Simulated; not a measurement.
**Ga$_{2}$Pt: what a set of calculations says**

Plane-wave DFT with scalar-relativistic PAW potentials. The crystal relaxes under PBE to Fm-3m with a = 6.008 Å, 18.07 Å³/atom. No spin polarisation.

```cif
data_structure
_symmetry_space_group_name_H-M 'Fm-3m'
_symmetry_Int_Tables_number 225
_cell_length_a 6.0082
_cell_length_b 6.0082
_cell_length_c 6.0082
_cell_angle_alpha 90.000
_cell_angle_beta 90.000
_cell_angle_gamma 90.000
_cell_volume 216.88
loop_
_atom_site_label
_atom_site_type_symbol
_atom_site_symmetry_multiplicity
_atom_site_Wyckoff_symbol
_atom_site_fract_x
_atom_site_fract_y
_atom_site_fract_z
_atom_site_occupancy
Ga1 Ga 8 c 0.25000 0.75000 0.75000 1
Pt1 Pt 4 a 0.00000 0.00000 0.00000 1
```

Each line comes from a run of its own, at the level named and at that level's relaxed cell.

- Compression. PBEsol: B0 = 131 GPa, B' = 5.4.
- Elasticity. LDA: B = 139, G = 23, E = 65 GPa, ν = 0.42 (Hill).
- Under pressure. PBEsol: at 40 GPa the volume is 82.9 % of its rest value, relaxed within the start's symmetry (group found there: Fm-3m).

All values are for 0 K without zero-point motion.

Spin–orbit coupling is left out, which can shift energies with elements as heavy as these.

Time and hardware: 16 of the runs behind this (inputs of 3 atoms) needed 4.8 s to 2.7 min of wall time each (median 21 s), on one thread of Arm Neoverse V1 or Arm Neoverse V2 (where recorded). Some hosts were shared, and the program was a development build.
